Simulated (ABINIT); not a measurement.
# Al2O3 (P-6m2) in ABINIT: reference runs

How does Al2O3 come out in PBE? The cell is run as given and disturbed.

Program: ABINIT 10.8.3 (patched build). These are calculated values, not measurements. Logs are shortened: lines on timing, memory, paths and dates and some standing lists are left out, and cuts for length are marked. The log counts tension as positive stress, the text compression.

## Step 1: Starting point

Symmetry: P-6m2, No. 187, hexagonal system. Conventional cell: a = 2.884 Å, b = 2.884 Å, c = 9.337 Å, α = 90.00°, β = 90.00°, γ = 120.00°. Al (site symmetry 3m) has 3 O at 1.80 Å as nearest neighbours. Around O (site symmetry 3m) lie 3 Al at 1.80 Å. O (site symmetry -6m2) is surrounded by 6 Al at 2.18 Å.

Measurements of this composition are mostly on another form, of space group No. 167.

## Step 2: Single point, PBE

The input, run.abi:

```
# Pseudopotentials
pp_dirpath "./"
pseudos "Al.GGA_PBE-JTH.xml, O.GGA_PBE-JTH.xml"

# Structure
structure "poscar:POSCAR"
natom 5

# Plane-wave basis
ecut 23.0
pawecutdg 45.0
pawxcdev 0

# k points
kptopt 1
ngkpt 11 11 3
nshiftk 1
shiftk 0.0 0.0 0.0

# Exchange and correlation
ixc 11

# Bands and occupations
nband 16
occopt 3
tsmear 0.05 eV

# SCF cycle
nstep 100
tolvrs 1.0e-9

# Output
iomode 3
prtwf 0
prteig 0
prtebands 0
enunit 1
prtden 1
prtvha 1
prtvclmb 1
prtpot 1
```

The input, POSCAR:

```
Al2O3
1.0
    2.8843249483      0.0000000000      0.0000000000
   -1.4421624742      2.4978986780      0.0000000000
    0.0000000000      0.0000000000      9.3367544600
Al O
2 3
Direct
    0.0000000000      0.0000000000      0.8500076700  Al
    0.0000000000      0.0000000000      0.1499923300  Al
    0.3333333333      0.6666666667      0.7776830800  O
    0.6666666667      0.3333333333      0.0000000000  O
    0.3333333333      0.6666666667      0.2223169200  O
```

Potentials or basis: JTH PAW PBE v2.0.

Launch:

```console
abinit run.abi > log 2>&1
```

run.abo:

```text
.Version 10.8.3 of ABINIT
 Symmetries : space group P-6 m 2 (#187); Bravais hP (primitive hexag.)
================================================================================
 Values of the parameters that define the memory need of the present run
     intxc =       0    ionmov =       0      iscf =      17    lmnmax =       8
     lnmax =       4     mgfft =      80  mpssoang =       2    mqgrid =    5329
     natom =       5  nloc_mem =       2    nspden =       1   nspinor =       1
    nsppol =       1      nsym =      12    n1xccc =       1    ntypat =       2
    occopt =       3   xclevel =       2
       mpw =        2410          nfft =       46080          nkpt =          32
 PAW method is used; the additional fine FFT grid is defined by:
   mgfftf=       108    nfftf =    139968
================================================================================
================================================================================

--------------------------------------------------------------------------------
------------- Echo of variables that govern the present computation ------------
--------------------------------------------------------------------------------
 -outvars: echo values of preprocessed input variables --------
            acell      1.0000000000E+00  1.0000000000E+00  1.0000000000E+00 Bohr
              amu      2.69815390E+01  1.59994000E+01
             ecut      2.30000000E+01 Hartree
           enunit           1
              ixc          11
         kptrlatt       11    0    0      0   11    0      0    0    3
          kptrlen      5.29317265E+01
            natom           5
            nband          16
            ngfft          24      24      80
          ngfftdg          36      36     108
             nkpt          32
            nstep         100
             nsym          12
           ntypat           2
           occopt           3
        pawecutdg      4.50000000E+01 Hartree
         pawxcdev           0
        prtebands           0
           prteig           0
           prtpot           1
         prtvclmb           1
           prtvha           1
            prtwf           0
            rprim      5.4505842104E+00  0.0000000000E+00  0.0000000000E+00
                      -2.7252921053E+00  4.7203443917E+00  0.0000000000E+00
                       0.0000000000E+00  0.0000000000E+00  1.7643908834E+01
          spgroup         187
           tolvrs      1.00000000E-09
           tsmear      1.83746611E-03 Hartree
            typat      1  1  2  2  2
           useylm           1
           xangst      0.0000000000E+00  0.0000000000E+00  7.9363129039E+00
                       0.0000000000E+00  0.0000000000E+00  1.4004415561E+00
                      -3.3333739691E-11  1.6652657853E+00  7.2610359657E+00
                       1.4421624741E+00  8.3263289267E-01  0.0000000000E+00
                      -3.3333739691E-11  1.6652657853E+00  2.0757184943E+00
            xcart      0.0000000000E+00  0.0000000000E+00  1.4997457838E+01
[... 182 lines left out ...]
    2     -0.00000000000000     0.00000000000000    -0.06857551383516
    3      0.00000000000000    -0.00000000000000    -0.06304462596886
    4     -0.00000000000000     0.00000000000000     0.00000000000000
    5      0.00000000000000    -0.00000000000000     0.06304462596886
 frms,max,avg= 3.4014166E-02 6.8575514E-02   0.000E+00  0.000E+00  0.000E+00 e/A
 length scales=  1.000000000000  1.000000000000  1.000000000000 bohr
              =  0.529177210544  0.529177210544  0.529177210544 angstroms
 Fermi (or HOMO) energy (eV) =   4.67748   Average Vxc (eV)=  -8.33411
 Eigenvalues (   eV  ) for nkpt=  32  k points:
 kpt#   1, nband= 16, wtk=  0.00275, kpt=  0.0000  0.0000  0.0000 (reduced coord)
 -17.20031  -16.17985  -15.00605   -3.46420   -0.61727    0.03655    0.03655    0.26523
   0.26523    0.97380    0.97380    1.26236    6.26251    8.89494    9.29246   10.62388
 prteigrs : prtvol=0 or 1, do not print more k-points.

--- !EnergyTerms
iteration_state     : {dtset: 1, }
comment             : Components of total free energy in Hartree
kinetic             :  2.51047235402389E+01
hartree             :  4.05947726932125E+01
xc                  : -1.12226114386226E+01
Ewald energy        : -1.19745489299353E+01
psp_core            :  3.42138257504827E-01
local_psp           : -1.00299662401558E+02
PAW spherical_terms :  4.51770474021460E+00
internal            : -5.29374835389451E+01
'-kT*entropy'       :  1.87941908212344E-15
total_energy        : -5.29374835389451E+01
total_energy_eV     : -1.44050231146850E+03
...

--- !EnergyTermsDC
iteration_state     : {dtset: 1, }
comment             : '"Double-counting" decomposition of free energy'
band_energy         : -4.08102562744504E+00
Ewald energy        : -1.19745489299353E+01
psp_core            :  3.42138257504827E-01
xc_dc               : -3.78071163395217E+01
PAW spherical_terms :  5.83073855678908E-01
internal            : -5.29374787837182E+01
'-kT*entropy'       :  1.87941908212344E-15
total_energy_dc     : -5.29374787837182E+01
total_energy_dc_eV  : -1.44050218207218E+03
...

--- !EnergyTermsWithPAWCore
iteration_state     : {dtset: 1, }
comment             : 'Components of total free energy, including PAW core contributions'
Total energy        : -7.11708122009345E+02
Total energy DC     : -7.11708117254118E+02
Total energy (eV)   : -1.93665646023981E+04
Total energy DC (eV): -1.93665644730017E+04
...

 Cartesian components of stress tensor (hartree/bohr^3)
  sigma(1 1)= -1.71736619E-05  sigma(3 2)=  0.00000000E+00
  sigma(2 2)= -1.71736619E-05  sigma(3 1)=  0.00000000E+00
  sigma(3 3)=  4.89096880E-07  sigma(2 1)=  1.47427031E-14

-Cartesian components of stress tensor (GPa)         [Pressure=  3.3205E-01 GPa]
- sigma(1 1)= -5.05266577E-01  sigma(3 2)=  0.00000000E+00
- sigma(2 2)= -5.05266577E-01  sigma(3 1)=  0.00000000E+00
- sigma(3 3)=  1.43897270E-02  sigma(2 1)=  4.33745300E-10

== END DATASET(S) ==============================================================
================================================================================

 -outvars: echo values of variables after computation  --------
            acell      1.0000000000E+00  1.0000000000E+00  1.0000000000E+00 Bohr
           etotal     -5.2937478784E+01
            fcart     -3.7544789523E-28  1.1408681230E-28  1.3335814205E-03
                      -2.2724477869E-28  3.1373873384E-28 -1.3335814205E-03
                       5.6317184285E-28 -1.9965192152E-28 -1.2260227762E-03
                      -3.2604685639E-28  3.1373873383E-28  4.3368086899E-20
                       3.6556768747E-28 -5.4191235844E-28  1.2260227762E-03
            rprim      5.4505842104E+00  0.0000000000E+00  0.0000000000E+00
                      -2.7252921053E+00  4.7203443917E+00  0.0000000000E+00
                       0.0000000000E+00  0.0000000000E+00  1.7643908834E+01
           strten     -1.7173661899E-05 -1.7173661901E-05  4.8909687976E-07
                       0.0000000000E+00  0.0000000000E+00  1.4742703078E-14
           xangst      0.0000000000E+00  0.0000000000E+00  7.9363129039E+00
                       0.0000000000E+00  0.0000000000E+00  1.4004415561E+00
                      -3.3333739691E-11  1.6652657853E+00  7.2610359657E+00
                       1.4421624741E+00  8.3263289267E-01  0.0000000000E+00
                      -3.3333739691E-11  1.6652657853E+00  2.0757184943E+00
             xred      0.0000000000E+00  0.0000000000E+00  8.5000767000E-01
                       0.0000000000E+00  0.0000000000E+00  1.4999233000E-01
                       3.3333333333E-01  6.6666666667E-01  7.7768308000E-01
                       6.6666666667E-01  3.3333333333E-01  0.0000000000E+00
                       3.3333333333E-01  6.6666666667E-01  2.2231692000E-01
 Calculation completed.
```

Run time: 79 s. Hardware: 1 thread of Intel Xeon Platinum 8259CL at 2.50GHz (Skylake/Cascade Lake), shared host; peak memory 0.16 GiB.

What came out:

- Free energy: -1440.5022 eV
- Pressure: 0.3 GPa
- Largest force: 0.069 eV/Å
- Band gap on the k mesh: 4.76 eV, indirect (least direct gap 5.00 eV)
- Valence electrons inside the program's atomic spheres: Al 0.87; O 4.69, 4.58

Forces in eV/Å, atoms in the order of the input:
```
Al   0.000  0.000  0.069
Al   0.000  0.000 -0.069
O    0.000  0.000 -0.063
O    0.000  0.000  0.000
O    0.000  0.000  0.063
```

Stress tensor (GPa, compression positive):
```
 0.51  0.00  0.00
 0.00  0.51  0.00
 0.00  0.00 -0.01
```

Caveat: an odd mesh through Γ misses points on the zone boundary, where band edges often lie. Expect the measured gap to be larger: semilocal functionals such as PBE lack the derivative discontinuity.

## Step 3: Single point, PBE (atoms moved at random, drawn with an rms of 0.05 Å)

The input, run.abi:

```
# Pseudopotentials
pp_dirpath "./"
pseudos "Al.GGA_PBE-JTH.xml, O.GGA_PBE-JTH.xml"

# Structure
acell 3*1.0 Angstrom
rprim
     2.8843249483     0.0000000000     0.0000000000
    -1.4421624742     2.4978986780     0.0000000000
     0.0000000000     0.0000000000     9.3367544600
ntypat 2
znucl 13 8
natom 5
typat 1 1 2 2 2
xcart
    -0.0414707699    -0.0209252867    15.1024096199
    -0.0086964071     0.0448668734     2.6250078229
    -0.1033539778     3.1525952881    13.7776520138
     2.6843854689     1.5781527394    -0.0336469341
     0.0125990253     3.1975565684     3.9013152553
chkprim 0
chksymtnons 0
tolsym 1.0e-6

# Plane-wave basis
ecut 625.861884 eV
pawecutdg 45.0
pawxcdev 0

# k points
kptopt 1
ngkpt 11 11 3
nshiftk 1
shiftk 0.0 0.0 0.0

# Exchange and correlation
ixc 11

# Bands and occupations
nband 16
occopt 3
tsmear 0.00183747

# SCF cycle
nstep 100
tolvrs 1.0e-9

# Output
iomode 3
prtwf 0
prtden 0
prteig 0
prtebands 0
enunit 1
```

Potentials or basis: JTH PAW PBE v2.0.

Launch:

```console
abinit run.abi > log 2>&1
```

run.abo:

```text
.Version 10.8.3 of ABINIT
 Symmetries : space group P1 (#  1); Bravais aP (primitive triclinic)
================================================================================
 Values of the parameters that define the memory need of the present run
     intxc =       0    ionmov =       0      iscf =      17    lmnmax =       8
     lnmax =       4     mgfft =      80  mpssoang =       2    mqgrid =    5329
     natom =       5  nloc_mem =       2    nspden =       1   nspinor =       1
    nsppol =       1      nsym =       1    n1xccc =       1    ntypat =       2
    occopt =       3   xclevel =       2
       mpw =        2410          nfft =       46080          nkpt =         182
 PAW method is used; the additional fine FFT grid is defined by:
   mgfftf=       108    nfftf =    139968
================================================================================
================================================================================

--------------------------------------------------------------------------------
------------- Echo of variables that govern the present computation ------------
--------------------------------------------------------------------------------
 -outvars: echo values of preprocessed input variables --------
            acell      1.8897261259E+00  1.8897261259E+00  1.8897261259E+00 Bohr
              amu      2.69815390E+01  1.59994000E+01
          chkprim           0
      chksymtnons           0
             ecut      2.30000000E+01 Hartree
           enunit           1
                       outvar_i_n : Printing only first  50 k-points.
              ixc          11
[... 273 lines left out ...]
  sigma(2 2)=  4.46903918E-06  sigma(3 1)=  5.45591148E-05
  sigma(3 3)= -1.08830932E-04  sigma(2 1)=  2.02514499E-05

-Cartesian components of stress tensor (GPa)         [Pressure=  1.1458E+00 GPa]
- sigma(1 1)= -3.67044276E-01  sigma(3 2)= -3.09475385E-01
- sigma(2 2)=  1.31483672E-01  sigma(3 1)=  1.60518458E+00
- sigma(3 3)= -3.20191657E+00  sigma(2 1)=  5.95818227E-01

== END DATASET(S) ==============================================================
================================================================================

 -outvars: echo values of variables after computation  --------
            acell      1.8897261259E+00  1.8897261259E+00  1.8897261259E+00 Bohr
           etotal     -5.2935773266E+01
            fcart     -1.0728097674E-02  4.3603725934E-03 -2.1052110822E-02
                       4.1694997047E-03  1.6592717130E-03  5.6641994704E-03
                       1.1551678978E-02 -4.8213389313E-03  3.3523536644E-03
                      -3.6502439566E-04  6.9827455865E-04  1.2612638803E-02
                      -4.6280566127E-03 -1.8965799338E-03 -5.7708111545E-04
            rprim      2.8843249483E+00  0.0000000000E+00  0.0000000000E+00
                      -1.4421624742E+00  2.4978986780E+00  0.0000000000E+00
                       0.0000000000E+00  0.0000000000E+00  9.3367544600E+00
           strten     -1.2475581371E-05  4.4690391779E-06 -1.0883093200E-04
                      -1.0518854545E-05  5.4559114783E-05  2.0251449923E-05
           xangst     -2.1945386335E-02 -1.1073184846E-02  7.9918509952E+00
                      -4.6019404509E-03  2.3742526912E-02  1.3890943174E+00
                      -5.4692569671E-02  1.6682815805E+00  7.2908194605E+00
                       1.4205156145E+00  8.3512246445E-01 -1.7805190730E-02
                       6.6671170638E-03  1.6920740654E+00  2.0644871243E+00
             xred     -9.8249999894E-03 -4.4330000025E-03  8.5595599942E-01
                       3.1569999970E-03  9.5049999909E-03  1.4877699990E-01
                       3.1497499978E-01  6.6787399954E-01  7.8087299947E-01
                       6.5965999956E-01  3.3432999977E-01 -1.9069999973E-03
                       3.4101099976E-01  6.7739899954E-01  2.2111399985E-01
 Calculation completed.
```

It took 6.7 min on 1 thread of Intel Xeon Platinum 8259CL at 2.50GHz (Skylake/Cascade Lake), shared host; peak memory 0.27 GiB.

Results:

| Quantity | Value |
| --- | --- |
| Free energy | -1440.4558 eV |
| Pressure | 1.1 GPa |
| Largest force | 1.236 eV/Å |
| Band gap on the k mesh | 4.58 eV, indirect (least direct gap 4.84 eV) |
| Valence electrons inside the program's atomic spheres | Al 0.87; O 4.68, 4.58 |

Forces on the atoms (eV/Å):
```
Al  -0.552  0.224 -1.083
Al   0.214  0.085  0.291
O    0.594 -0.248  0.172
O   -0.019  0.036  0.649
O   -0.238 -0.098 -0.030
```

Caveat: an odd mesh through Γ misses points on the zone boundary, where band edges often lie.
